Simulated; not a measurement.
Space group R-3m:H (No. 166). a = 4.121 Å, b = 4.121 Å, c = 26.589 Å, α = 90.00°, β = 90.00°, γ = 120.00°
| atom | site | symmetry | x | y | z |
| --- | --- | --- | --- | --- | --- |
| Sr | 6c | 3m | 0.3333 | 0.6667 | 0.9146 |
| B | 3b | -3m | 0.6667 | 0.3333 | 0.8333 |
| Br | 3a | -3m | 0.0000 | 0.0000 | 0.0000 |
| N | 6c | 3m | 0.6667 | 0.3333 | 0.7829 |

Equation of state of this Sr2BBrN2 structure (not necessarily the ground state), with shape and atoms relaxed at each volume where symmetry leaves them free. Computed with an electronic-structure code, DFT r2SCAN, scalar-relativistic, plane waves, PAW.

Settings: cutoff 500 eV, Γ-centred mesh 6×6×6 on the computed 6-atom cell, Gaussian smearing of 0.02 eV; no spin polarisation.

```tsv
V (Å³/atom)	E − E(largest V) (meV/atom)	P (GPa)	gap on mesh (eV)
20.426	2.75	3.50	3.02
21.078	-7.51	1.60	2.93
21.730	-10.67	0.00	2.84
22.382	-7.85	-1.35	2.75
23.033	0.00	-2.48	2.67
```

Fit a third-order Birch–Murnaghan equation to E(V).

V0 = 21.73 Å³/atom, B0 = 49 GPa, B0' = 4.7.

Cost: 5 runs of about 15 core-minutes in all, on AMD EPYC (Zen 3) (shared hosts).